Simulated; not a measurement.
**AsF3 with sulfur replacing F: gradients before and after relaxing the atoms**

Start: a supercell of AsF3 (space group Pna2_1) built from a Materials Project structure (computed, not necessarily an observed phase), with all atoms left at the host's positions.

```
As S F
1.0
     0.00000    5.06848    7.15071
     6.76293    0.00000    7.15071
     6.76293    5.06848    0.00000
As S F
8 1 23
Direct
  0.50349 0.25239 0.95681
  0.00349 0.75239 0.45681
  0.00239 0.25349 0.53732
  0.50239 0.75349 0.03732
  0.04319 0.71268 0.99651
  0.54319 0.21268 0.49651
  0.46268 0.79319 0.49761
  0.96268 0.29319 0.99761
  0.25632 0.38849 0.93100
  0.75632 0.88849 0.43100
  0.13849 0.00632 0.67419
  0.63849 0.50632 0.17419
  0.06900 0.57581 0.24368
  0.56900 0.07581 0.74368
  0.32581 0.81900 0.36151
  0.82581 0.31900 0.86151
  0.17448 0.13665 0.92401
  0.67448 0.63665 0.42401
  0.38665 0.42448 0.51486
  0.88665 0.92448 0.01486
  0.07599 0.23514 0.32552
  0.57599 0.73514 0.82552
  0.48514 0.32599 0.11335
  0.98514 0.82599 0.61335
  0.93239 0.11060 0.19906
  0.43239 0.61060 0.69906
  0.36060 0.18239 0.50795
  0.86060 0.68239 0.00795
  0.80094 0.24205 0.56761
  0.30094 0.74205 0.06761
  0.49205 0.05094 0.13940
  0.99205 0.55094 0.63940
```

Atom numbers follow the list; atoms alike are taken as one site, whose name carries the number of the first.

All values are calculated (DFT, PBE, plane waves and PAW, scalar-relativistic, 420 eV cutoff, Γ-centred 3×3×3 k-points, Fermi–Dirac smearing 0.01 eV, cell charge -1), not measured.

The largest force at the start is 17 eV/Å. Relaxing the ions at fixed cell moves them by 0.411 Å at most (atom 20, F) and 0.183 Å rms.

| site | atom | moved (Å) | first shell before | first shell after | V_zz before (10²¹ V/m²) | η before |
| --- | --- | --- | --- | --- | --- | --- |
| As1 | 1 | 0.125 | 2 F at 1.75–1.76 Å, 1 S at 1.76 Å | 2 F at 1.84–1.85 Å, 1 S at 2.15 Å | -57.5 | 0.22 |
| As4 | 4 | 0.115 | 3 F at 1.75–1.76 Å | 3 F at 1.77–1.78 Å | -24.9 | 0.05 |
| As5 | 5 | 0.072 | 3 F at 1.75–1.76 Å | 3 F at 1.79–1.84 Å | -22.4 | 0.40 |
| As6 | 6 | 0.082 | 3 F at 1.75–1.76 Å | 3 F at 1.77–1.78 Å | -25.0 | 0.07 |
| As8 | 8 | 0.112 | 3 F at 1.75–1.76 Å | 3 F at 1.77–1.81 Å | -23.8 | 0.13 |
| S | 9 | 0.351 | 1 As at 1.76 Å | 1 As at 2.15 Å; also 1 As at 2.68 Å | -6.89 | 0.93 |
| F20 | 20 | 0.411 | 1 As at 1.75 Å | 1 As at 1.84 Å | 13.48 | 0.19 |
| F23 | 23 | 0.256 | 1 As at 1.75 Å | 1 As at 1.84 Å | 14.38 | 0.30 |
| F28 | 28 | 0.297 | 1 As at 1.76 Å | 1 As at 1.80 Å | 16.03 | 0.06 |
| F31 | 31 | 0.200 | 1 As at 1.76 Å | 1 As at 1.85 Å | 14.74 | 0.34 |

(1) How do the gradients change?

Answers

(1) 

```json
{"site": "As1", "atom": "1", "V_zz after": "-35.7", "η after": "0.33", "change of V_zz": "+21.71"}
{"site": "As4", "atom": "4", "V_zz after": "-23.9", "η after": "0.05", "change of V_zz": "+0.98"}
{"site": "As5", "atom": "5", "V_zz after": "-18.50", "η after": "0.57", "change of V_zz": "+3.85"}
{"site": "As6", "atom": "6", "V_zz after": "-23.5", "η after": "0.10", "change of V_zz": "+1.46"}
{"site": "As8", "atom": "8", "V_zz after": "-20.7", "η after": "0.20", "change of V_zz": "+3.09"}
{"site": "S", "atom": "9", "V_zz after": "13.13", "η after": "0.71", "change of V_zz": "–"}
{"site": "F20", "atom": "20", "V_zz after": "12.96", "η after": "0.26", "change of V_zz": "-0.52"}
{"site": "F23", "atom": "23", "V_zz after": "16.00", "η after": "0.21", "change of V_zz": "+1.62"}
{"site": "F28", "atom": "28", "V_zz after": "17.16", "η after": "0.10", "change of V_zz": "+1.13"}
{"site": "F31", "atom": "31", "V_zz after": "16.30", "η after": "0.25", "change of V_zz": "+1.56"}
```

The largest change of V_zz along a kept axis is on As1, from -57.5 to -35.7. In per cent, |V_zz| changes by -38 to -4 on As, -4 to +11 on F (all sites that start above 0.5, bar those whose gradient vanishes or changes sign or whose main axis turns by over 40°). Where |V_zz| stays above 0.1 and the axes keep their order, η moves most on As5, from 0.40 to 0.57. On S the largest principal value lies along another axis in the second run, so the two V_zz can't be compared directly. The table leaves out 22 of the 32 sites, with |V_zz| up to 25.43; their tensors move by 3.15 at most along any direction. The statements above cover all sites. The host's own positions weren't relaxed first, so part of the change far from the defect can be the host's relaxation.

The defect repeats with the cell of 32 atoms, so it feels its images: sites between two images don't show the values beside a lone defect, and zeros or small values of η there can come from the images' arrangement. As and F carry a gradient in the pure host already, so the values there aren't the defect's effect alone. A uniform background compensates the cell's charge.
Before: The cell keeps the host's lattice, where the PBE pressure is 9 GPa (in a charged cell this depends on the convention for the mean potential). The neighbours have not yet relaxed around the defect (largest force 17 eV/Å), so the values at and beside it are those of a strained start, not of the defect in a real crystal.

Cost: of two timed runs behind this (inputs of 32 atoms), the shorter took 4.5 min of wall time and the longer 23 min, on one thread of Arm Neoverse V1. Launch command: `dft run input.yaml --threads 1 --pin off --max-ram 3072MiB --backend cpu --events-out ev --progress --plain --runs-dir out`. The machines were shared with other jobs. The program was a development build.
